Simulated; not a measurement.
## Compressing NbSiAs: a fit and a missing row

NbSiAs, P4/nmm, a = 3.476 Å, c = 7.872 Å. The structure is a COD entry; whether it is the stable form wasn't checked. The program: PBEsol, PAW, 420 eV, Γ-centred 10×10×6 mesh on 6 atoms, Gaussian smearing 0.10 eV; no spin polarisation. Shape and atoms are relaxed at each volume; pressure is positive in compression.

```tsv
V (Å³/atom)	P (GPa)
14.900	?
15.375	5.41
15.851	0.00
16.326	-4.60
16.802	-8.48
```

**Question.** Take V0 = 15.851 Å³/atom, fit the third-order Birch–Murnaghan form to the other rows, and predict the missing pressure.

**Answer.** With the Eulerian strain f = ½[(V0/V)^(2/3) − 1] and y = P/[3f(1 + 2f)^(5/2)], the form is the line y = B0 + 1.5 B0 (B0′ − 4) f. Rows (f, y): 0.01027, 166.9; -0.00975, 165.2; -0.01905, 163.5. Means f = -0.006177, y = 165.20; Σ(Δf)² = 0.0004490, ΣΔfΔy = 0.04984; the slope is their ratio. y = 165.9 + 111.0 f GPa, so B0 = 165.9 GPa and B0′ = 4 + 2 × (111.0)/(3 × 165.9) = 4.45. At V = 14.900, f = 0.02106, y = 168.24 and P = 11.78 GPa. The run gave 11.78 GPa, the same to the digits shown. The form still works here, 33 % of the fitted range beyond its end.

Wall times with 6 atoms in the input, where recorded: PBEsol fixed-volume relaxation (4 runs), 53 to 62 s each; PBEsol cell relaxation, 78 s. They ran on one thread of Arm Neoverse V2. The times give a sense of scale, and aren't a controlled comparison. The hosts were shared with other jobs. The program was a development build.
